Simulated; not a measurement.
The system is Pa.

```
Pa
1.0
    -1.96250    1.96250    1.61900
     1.96250   -1.96250    1.61900
     1.96250    1.96250   -1.61900
Pa
1
Direct
  0.00000 0.00000 0.00000
```

Base run:

```yaml
Program: an electronic-structure code
Functional: PBEsol
Potentials_or_basis: built-in PAW
Cutoff: 420 eV
Density_cutoff: 1680 eV
k_mesh: 11 × 11 × 11
Occupations: fermi-dirac, width 0.05 eV
Spin: spin-orbit coupling, no magnetisation
```

Its results: band gap on the k mesh none (metal or under the smearing width); pressure -5.3 GPa.

Q: The run is repeated on the same cell with these changes: spin from spin-orbit coupling, no magnetisation to no spin polarisation; potential files from those of the base run to others of the same set. What comes out?

A: Band gap on the k mesh none (metal or under the smearing width); pressure -6.1 GPa.

Caveats: the PAW data sets come from PBE, with cores solved anew for the run's functional, which leaves a small shift of forces and pressure; spin-orbit coupling is left out, which moves the levels of the heavy elements (some runs).

Not every run made on this cell is shown here.

Wall-clock times: PBEsol band structure, 2.5 s; PBEsol band structure with spin-orbit coupling, 18 s. They ran on 2 threads of Arm Neoverse V1. The times give a sense of scale, and aren't a controlled comparison. The hosts were shared with other jobs. The program was a development build.
